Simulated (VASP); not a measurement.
# CuCl in VASP: one cell, several levels of theory, part 2 of 2

VASP 6.6.1, plane waves, PAW. The steps go on from the part before.

## Step 3: Single point with r2SCAN

INCAR reads:

```
ENCUT = 520.000000
SIGMA = 0.010000
EDIFF = 1.00e-07
ALGO = Normal
METAGGA = R2SCAN
PREC = Accurate
IBRION = -1
ISIF = 2
ISMEAR = 0
NBANDS = 16
NELM = 120
NSW = 0
LASPH = .TRUE.
LCHARG = .FALSE.
LWAVE = .FALSE.
LREAL = .FALSE.
```

KPOINTS reads:

```
KPOINTS created by Atomic Simulation Environment
0
Gamma
8 8 8
0 0 0
```

KPOINTS_OPT reads:

```
special points
6
Reciprocal
0.0000000000 0.0000000000 0.0000000000 1
0.4999999990 0.4999681967 -0.0000318023 1
0.6249920489 0.6249522960 0.2499602471 1
0.7499761490 0.3749284471 0.3749522981 1
0.4999840994 0.4999522971 0.4999681977 1
0.7499840988 0.4999363964 0.2499522976 1
```

POSCAR reads:

```
Cu Cl
 1.0000000000000000
     1.8533061339017758    1.0700067952989749    3.1817067249000002
    -1.8533061339017758    1.0700067952989749    3.1817067249000002
     0.0000000000000000   -2.1400135905979498    3.1817067249000002
 Cu  Cl
   1   1
Cartesian
  0.0000000000000000 -0.0000000000000001  9.5178500815393825
 -0.0000000000000000 -0.0000000000000000  2.2512830938657213
```

Launch:

```
mpirun -np 1 vasp_std
```

Printed to the terminal (iteration lines stand in OSZICAR):

```text
POSCAR found type information on POSCAR CuCl
 POSCAR found :  2 types and       2 ions
 -----------------------------------------------------------------------------
|                                                                             |
|                                                                             |
|     You enforced a specific xc type in the INCAR file but a different       |
|     I HOPE YOU KNOW WHAT YOU ARE DOING!                                     |
|                                                                             |
 -----------------------------------------------------------------------------

 LDA part: xc-table for (None), standard interpolation
 POSCAR, INCAR and KPOINTS ok, starting setup
 FFT: planning ... GRIDC
 FFT: planning ... GRID_SOFT
 FFT: planning ... GRID
 WAVECAR not read
 entering main loop
 Start KPOINTS_OPT (optional k-point list driver)
k-point batch [1-6\6]
```

OSZICAR:

```text
N       E                     dE             d eps       ncg     rms          rms(c)
DAV:   1     0.101348898763E+03    0.10135E+03   -0.86790E+03  2120   0.144E+03
DAV:   2    -0.128558546694E+02   -0.11420E+03   -0.10400E+03  2272   0.269E+02
DAV:   3    -0.216094279731E+02   -0.87536E+01   -0.86134E+01  2784   0.783E+01
DAV:   4    -0.218081695362E+02   -0.19874E+00   -0.19861E+00  2384   0.114E+01
DAV:   5    -0.218157451836E+02   -0.75756E-02   -0.75749E-02  3112   0.247E+00    0.646E+00
DAV:   6    -0.182964837304E+02    0.35193E+01   -0.51563E+00  2120   0.558E+01    0.450E+00
DAV:   7    -0.179657839974E+02    0.33070E+00   -0.93249E-01  2240   0.285E+01    0.240E+00
DAV:   8    -0.179786908606E+02   -0.12907E-01   -0.30427E-01  2504   0.136E+01    0.123E+00
DAV:   9    -0.179610743486E+02    0.17617E-01   -0.62589E-02  2720   0.720E+00    0.146E-01
DAV:  10    -0.179616860661E+02   -0.61172E-03   -0.34602E-03  2536   0.516E-01    0.117E-01
DAV:  11    -0.179614652326E+02    0.22083E-03   -0.65532E-04  2920   0.463E-01    0.727E-02
DAV:  12    -0.179613641963E+02    0.10104E-03   -0.51045E-04  3456   0.465E-01    0.719E-02
DAV:  13    -0.179613429259E+02    0.21270E-04   -0.12156E-04  2952   0.152E-01    0.418E-02
DAV:  14    -0.179613399910E+02    0.29349E-05   -0.14267E-05  3344   0.886E-02    0.109E-02
DAV:  15    -0.179613395412E+02    0.44979E-06   -0.32929E-06  3360   0.166E-02    0.510E-03
DAV:  16    -0.179613404197E+02   -0.87845E-06   -0.62187E-07  2792   0.873E-03    0.122E-03
DAV:  17    -0.179613404149E+02    0.48226E-08   -0.17393E-08  1312   0.163E-03
   1 F= -.17961340E+02 E0= -.17961340E+02  d E =-.282973E-19
       N       E                     dE             ncg
DAV:   1     0.242355053456E+04   -0.26689E+04      192
DAV:   2     0.171480854208E+04   -0.70874E+03      224
DAV:   3     0.166426980277E+04   -0.50539E+02      240
DAV:   4     0.166314265846E+04   -0.11271E+01      248
DAV:   5     0.166310525846E+04   -0.37400E-01      256
DAV:   6     0.166310334756E+04   -0.19109E-02      248
DAV:   7     0.166310330366E+04   -0.43896E-04      280
DAV:   8     0.166310330355E+04   -0.11337E-06      232
DAV:   9     0.166310330355E+04   -0.20814E-08      192
```

Parts of OUTCAR:

```text
k-points           NKPTS =     65   k-points in BZ     NKDIM =     65   number of bands    NBANDS=     16

   NELECT =      18.0000    total number of electrons

   dimension x,y,z NGX =    30 NGY =   30 NGZ =   30
   dimension x,y,z NGXF=    60 NGYF=   60 NGZF=   60

  energy-cutoff  :      520.00
  volume of cell :       37.86
      direct lattice vectors                 reciprocal lattice vectors
     1.853306134  1.070006795  3.181706725     0.269788132  0.155762251  0.104765575
    -1.853306134  1.070006795  3.181706725    -0.269788132  0.155762251  0.104765575
     0.000000000 -2.140013591  3.181706725     0.000000000 -0.311524501  0.104765575

 k-points in reciprocal lattice and weights: KPOINTS created by Atomic Simulation Env
   0.00000000  0.00000000  0.00000000       0.002
   0.12500000 -0.00000000  0.00000000       0.012
   0.25000000 -0.00000000  0.00000000       0.012
   0.37500000 -0.00000000  0.00000000       0.012
   0.50000000 -0.00000000  0.00000000       0.006
   0.12500000  0.12500000  0.00000000       0.012
   0.25000000  0.12500000  0.00000000       0.023
   0.37500000  0.12500000  0.00000000       0.023
[... 57 more k-points ...]

 E-fermi :   4.2300

 k-point     1 :       0.0000    0.0000    0.0000
  band No.  band energies     occupation
      1     -13.9117      2.00000
      2      -1.4344      2.00000
      3      -1.0777      2.00000
      4      -1.0777      2.00000
      5       2.5484      2.00000
      6       2.5484      2.00000
      7       4.1121      2.00000
      8       4.1121      2.00000
      9       4.1720      2.00000
     10       5.1480      0.00000
     11      10.9483      0.00000
     12      11.6551      0.00000
     13      11.6551      0.00000
     14      16.4395      0.00000
     15      16.4395      0.00000
     16      17.6007      0.00000

 k-point     2 :       0.1250   -0.0000    0.0000
  band No.  band energies     occupation
      1     -13.8404      2.00000
      2      -1.5124      2.00000
      3      -1.3077      2.00000
      4      -1.0883      2.00000
      5       2.5342      2.00000
      6       2.5450      2.00000
      7       3.7727      2.00000
      8       4.0593      2.00000
      9       4.0803      2.00000
     10       5.7893      0.00000
     11      11.0608      0.00000
     12      11.3759      0.00000
     13      11.8242      0.00000
     14      15.7367      0.00000
     15      15.9076      0.00000
     16      17.9102      0.00000

 k-point     3 :       0.2500   -0.0000    0.0000
  band No.  band energies     occupation
      1     -13.6610      2.00000
      2      -2.1230      2.00000
      3      -1.3501      2.00000
      4      -1.1175      2.00000
      5       2.5217      2.00000
      6       2.5644      2.00000
      7       3.2666      2.00000
      8       3.8557      2.00000
      9       3.9189      2.00000
     10       6.8281      0.00000
     11      10.7140      0.00000
     12      11.7546      0.00000
     13      11.9596      0.00000
     14      15.3289      0.00000
     15      15.8556      0.00000
     16      16.9487      0.00000

 k-point     4 :       0.3750   -0.0000    0.0000
  band No.  band energies     occupation
      1     -13.4702      2.00000
      2      -2.7194      2.00000
      3      -1.3309      2.00000
      4      -1.1518      2.00000
      5       2.5506      2.00000
      6       2.6327      2.00000
      7       2.8653      2.00000
      8       3.6001      2.00000
      9       3.7478      2.00000
     10       7.3685      0.00000
     11      11.1027      0.00000
     12      11.7503      0.00000
     13      11.8135      0.00000
     14      16.2258      0.00000
     15      16.5587      0.00000
     16      17.0930      0.00000

 k-point     5 :       0.5000   -0.0000    0.0000
  band No.  band energies     occupation
      1     -13.3875      2.00000
      2      -2.9536      2.00000
      3      -1.3224      2.00000
      4      -1.1675      2.00000
      5       2.5731      2.00000
      6       2.6815      2.00000
      7       2.7235      2.00000
      8       3.4759      2.00000
      9       3.6609      2.00000
     10       7.4472      0.00000
     11      11.4965      0.00000
     12      11.6118      0.00000
     13      11.7727      0.00000
     14      16.7118      0.00000
     15      17.2416      0.00000
     16      18.3870      0.00000

 k-point     6 :       0.1250    0.1250    0.0000
  band No.  band energies     occupation
      1     -13.8198      2.00000
      2      -1.6160      2.00000
      3      -1.2698      2.00000
      4      -1.0962      2.00000
      5       2.4876      2.00000
      6       2.5788      2.00000
      7       3.8311      2.00000
      8       3.9164      2.00000
      9       3.9630      2.00000
     10       6.0196      0.00000
     11      10.6594      0.00000
     12      11.6961      0.00000
     13      12.0613      0.00000
     14      14.7429      0.00000
     15      16.5840      0.00000
     16      18.8683      0.00000

 k-point     7 :       0.2500    0.1250    0.0000
  band No.  band energies     occupation
      1     -13.6788      2.00000
      2      -2.0083      2.00000
      3      -1.3581      2.00000
      4      -1.1421      2.00000
      5       2.4508      2.00000
      6       2.6028      2.00000
      7       3.4000      2.00000
      8       3.7154      2.00000
      9       3.8528      2.00000
     10       6.9446      0.00000
     11      10.3300      0.00000
     12      12.0105      0.00000
     13      12.1552      0.00000
     14      14.3553      0.00000
     15      16.4625      0.00000
     16      18.6230      0.00000

 k-point     8 :       0.3750    0.1250    0.0000
  band No.  band energies     occupation
      1     -13.4909      2.00000
      2      -2.5189      2.00000
      3      -1.3793      2.00000
      4      -1.2392      2.00000
      5       2.4841      2.00000
      6       2.6323      2.00000
      7       2.9344      2.00000
      8       3.4960      2.00000
      9       3.6971      2.00000
     10       7.7332      0.00000
     11      10.5385      0.00000
     12      11.5939      0.00000
     13      12.2826      0.00000
     14      15.3590      0.00000
     15      17.0799      0.00000
     16      17.9358      0.00000

[... the tables of k-points 9 to 65 left out ...]

  Total        0.2832351      0.2832351      0.0235815      0.0000000      0.0000000      0.0000000
  in kB       11.9870577     11.9870577      0.9980127      0.0000000      0.0000000      0.0000000
  external PRESSURE =       8.3240427 kB  Pullay stress =       0.0000000 kB

 POSITION                                       TOTAL-FORCE (eV/Angst)
 -----------------------------------------------------------------------------------
      0.00000      0.00000      9.51785         0.000000      0.000000     -0.000305
      0.00000      0.00000      2.25128         0.000000     -0.000000      0.000305
 -----------------------------------------------------------------------------------
    total drift:                                0.000000      0.000000     -0.009525

  FREE ENERGIE OF THE ION-ELECTRON SYSTEM (eV)
  ---------------------------------------------------
  free  energy   TOTEN  =       -17.9613404149 eV

  energy  without entropy=      -17.9613404149  energy(sigma->0) =      -17.96134041
```

Hardware: 1 MPI rank of Intel Xeon Platinum 8488C, shared host.

The levels at the points of KPOINTS_OPT are read from vasprun.xml.

Levels at the named points, in eV from the top of band v (v: the last filled band by count, c: the next):

```
point    v−1      v     c   c+1
    Γ  -0.06   0.00  0.98  6.78
    X  -1.23  -1.20  3.55  4.98
    U  -1.13  -0.98  4.70  5.49
    K  -1.13  -0.98  4.70  5.49
    L  -0.74  -0.74  3.69  7.10
    W  -1.23  -0.87  5.22  5.99
```

Gap with r2SCAN: 0.98 eV, direct (Γ). The pressure is 0.83 GPa; the forces vanish within 0.01 eV/Å.

## Step 4: Summary

What follows sums up all 2 parts.

| level | gap (eV) | pressure (GPa) | unnamed code: gap (eV) | unnamed code: pressure (GPa) |
| --- | --- | --- | --- | --- |
| PBE | 0.63 | 2.92 | 0.63 | 2.77 |
| r2SCAN | 0.98 | 0.83 | 0.99 | 0.75 |

**Reading.** The gap runs from 0.63 eV (PBE) to 0.98 eV (r2SCAN). The pressure is highest with PBE (2.9 GPa) and lowest with r2SCAN (0.8 GPa), which orders the cells that they would relax to. The two programs agree on the gap within 0.03 eV, far less than the spread between functionals. Each program uses its own PAW datasets and cutoff. VASP's cell holds 18 valence electrons and the unnamed code's 26.

Wall times with 2 atoms in the input: PBE single point, 44 s; r2SCAN single point, 2.8 min. They ran on one MPI rank of Intel Xeon Platinum 8488C. This isn't a like-for-like benchmark. The machines were shared with other jobs, which can slow a run.
